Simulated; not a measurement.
TiSe:

```
CELL_PARAMETERS angstrom
3.55900 0.00000 0.00000
-1.77950 3.08218 0.00000
0.00000 0.00000 6.22000
ATOMIC_POSITIONS crystal
Se 0.66667 0.33333 0.75000
Se 0.33333 0.66667 0.25000
Ti 0.00000 0.00000 0.50000
Ti 0.00000 0.00000 0.00000
```

```yaml
Program: an electronic-structure code
Task: relaxation of cell and atoms
Functional: PBE
Dispersion: D3(BJ)
Potentials_or_basis: built-in PAW
Cutoff: "420 eV (not typed: the program's choice for these potentials)"
k_mesh: 9 × 9 × 5
Occupations: fermi-dirac, width 0.05 eV
Spin: no spin polarisation
```

At the start: volume 17.06 Å³/atom.

Where does the relaxation end?

It ends after 9 steps and the volume is 16.45 Å³/atom (-3.6 %); space group P6_3/mmc (No. 194, to 0.05 Å).

The path:
| step | energy change (eV) | largest force (eV/Å) | volume (Å³) |
| --- | --- | --- | --- |
| 1 | 0.0000 | 0.0000 | 68.23 |
| 2 | -0.2005 | 0.0000 | 67.17 |
| 3 | -0.2526 | 0.0000 | 64.86 |
| 4 | -0.2647 | 0.0000 | 65.93 |
| 5 | -0.2652 | 0.0000 | 65.90 |
| 6 | -0.2653 | 0.0000 | 65.79 |
| 7 | -0.2656 | 0.0000 | 65.79 |
| 8 | -0.2656 | 0.0000 | 65.80 |
| 9 | -0.2656 | 0.0000 | 65.80 |

Final structure:
```
CELL_PARAMETERS angstrom
3.35329 0.00000 0.00000
-1.67665 2.90404 0.00000
0.00000 0.00000 6.75702
ATOMIC_POSITIONS crystal
Se 0.66667 0.33333 0.75000
Se 0.33333 0.66667 0.25000
Ti 0.00000 0.00000 0.50000
Ti 0.00000 0.00000 0.00000
```

Caveat: the plane-wave basis is chosen anew once the cell has moved, so the energies of steps on either side of that aren't comparable; pairwise dispersion overbinds metals, which lowers pressure and volume.

Timing: the PBE+D3(BJ) cell relaxation behind this (4 atoms in its input) needed 28 s of wall time on 2 threads of Arm Neoverse V1, with a peak memory of 0.4 GiB. Command: `dft run input.yaml --threads 2 --pin off --max-ram 5632MiB --backend cpu --events-out ev --progress --plain --runs-dir out`. The host was shared with other jobs. The program was a development build.
